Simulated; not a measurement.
Computed with an electronic-structure code, DFT PBE, scalar-relativistic, plane waves, PAW. Settings: cutoff 420 eV, Γ-centred meshes spaced at most about 0.3 Å⁻¹, and about 0.25 Å⁻¹ or finer for metals (2π included), Gaussian smearing. No spin polarisation.

These are static total energies at zero pressure.

Two forms of Ta2Ni were relaxed alike.

A.

```yaml
crystal:
  lattice:
    - [2.78988, 0.00000, 0.00000]
    - [0.00000, 5.66991, 0.00000]
    - [0.00000, 0.00000, 6.43691]
  atoms:
    - { symbol: Ta, position: [0.00000, 0.25244, 0.18991] }
    - { symbol: Ta, position: [0.50000, 0.24756, 0.81009] }
    - { symbol: Ta, position: [0.50000, 0.75244, 0.81009] }
    - { symbol: Ta, position: [0.00000, 0.74756, 0.18991] }
    - { symbol: Ni, position: [0.00000, 0.00000, 0.53013] }
    - { symbol: Ni, position: [0.50000, 0.50000, 0.46987] }
```

B.

```yaml
crystal:
  lattice:
    - [0.00000, 2.97605, 2.97605]
    - [2.97605, 0.00000, 2.97605]
    - [2.97605, 2.97605, 0.00000]
  atoms:
    - { symbol: Ta, position: [0.75000, 0.75000, 0.75000] }
    - { symbol: Ta, position: [0.25000, 0.25000, 0.25000] }
    - { symbol: Ni, position: [0.00000, 0.00000, 0.00000] }
```

Question: Which form is favoured at zero pressure, and by what margin per atom?

Answer: B is lower, by 55 meV/atom. A has space group Pmmn (No. 59), 17.0 Å³/atom and no gap on its mesh; B has the fluorite type, space group Fm-3m (No. 225), 17.6 Å³/atom and no gap. Counting all near atoms (those within 1.25 times the shortest distance at each site; a plus sign parts nearer from farther groups), A has Ta 9, Ni 8+4 and B has Ta 4+6, Ni 8. The lower one is the more open, so pressure narrows the difference. Even the lower one lies +0.32 eV/atom against the reference forms of the elements (uncorrected), so neither is stable at this level. In A, Ta has 3 Ni at 2.62–2.68 Å and 6 Ta at 2.79–2.86 Å; Ni has 6 Ta at 2.62–2.68 Å, 2 Ni at 2.79 Å and 4 Ni at 3.18 Å. In B, Ta has 4 Ni at 2.58 Å and 6 Ta at 2.98 Å; around Ni lie 8 Ta at 2.58 Å. Both come from invented guesses. The lowest form computed isn't among them: it has space group I4/mcm (No. 140), 15.7 Å³/atom, is reached from a cell as deposited in COD and lies 0.57 eV/atom below the best shown.

Spin–orbit coupling, which can matter for Ta, is left out. Cells relaxed within their symmetry can be saddle points. Some candidate types were left out of the draw beforehand, so a known form may be missing.
